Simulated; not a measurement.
# ZnSeO₄: field gradients at two levels of theory

Cell: a Materials Project structure (computed, not necessarily an observed phase), atoms as given.

```cif
data_ZnSeO4
_symmetry_space_group_name_H-M 'Pnma'
_symmetry_Int_Tables_number 62
_cell_length_a 9.0635
_cell_length_b 6.7152
_cell_length_c 4.9156
_cell_angle_alpha 90.000
_cell_angle_beta 90.000
_cell_angle_gamma 90.000
loop_
_atom_site_label
_atom_site_type_symbol
_atom_site_symmetry_multiplicity
_atom_site_Wyckoff_symbol
_atom_site_fract_x
_atom_site_fract_y
_atom_site_fract_z
Zn Zn 4 a 0.0000 0.0000 0.0000
Se Se 4 c 0.8191 0.2500 0.4709
O9 O 8 d 0.8750 0.0435 0.3248
O10 O 4 c 0.8760 0.2500 0.7921
O12 O 4 c 0.8654 0.7500 0.9337
```

One atom of each set is listed.

First run. Computed with an electronic-structure code: DFT, PBE, plane waves and PAW, scalar-relativistic, 420 eV cutoff, Γ-centred 3×3×4 k-points, Fermi–Dirac smearing 0.02 eV.

```csv
site,V_zz (10²¹ V/m²),η
Zn,6.09,0.90
Se,-1.76,0.75
O9,17.56,0.31
O10,17.90,0.23
O12,17.00,0.40
```

Second run. The same atoms and settings, except that the functional is r2SCAN and the cutoff is 500 eV.

**Question.** Given the first result, estimate the second.

**Answer.** 

```tsv
site	V_zz	η	change of V_zz
Zn	6.17	0.91	+0.08
Se	1.84	0.86	–
O9	18.08	0.30	+0.52
O10	18.48	0.21	+0.58
O12	17.63	0.36	+0.63
```

The largest change of V_zz along a kept axis is on O12, from 17.00 to 17.63. In per cent, |V_zz| changes by +1 on Zn, +3 to +4 on O (all sites that start above 0.5, bar those whose gradient vanishes or changes sign or whose main axis turns by over 40°). On Se the largest principal value lies along another axis in the second run, so the two V_zz can't be compared directly.

For the first run: At this cell the PBE pressure is 6 GPa, so with PBE the cell would grow if it were relaxed. The entry's cell may itself be off. The largest force is 0.4 eV/Å, so the atoms aren't at the calculated equilibrium and relaxing them would move these values.
For the second run: The largest force is 0.3 eV/Å, so the atoms aren't at the calculated equilibrium and relaxing them would move these values. With these PAW files V_zz is typically within 2 to 3 % of all-electron values, but misses above 10 % occur on Zn.

Timing: of two timed runs behind this (inputs of 24 atoms), the shorter took 53 s of wall time and the longer 1.9 min, on one thread of Arm Neoverse V1. Launch command: `dft run input.yaml --threads 1 --pin off --max-ram 2560MiB --backend cpu --events-out ev --progress --plain --runs-dir out`. The hosts were shared, so the times are rough. The program was a development build.
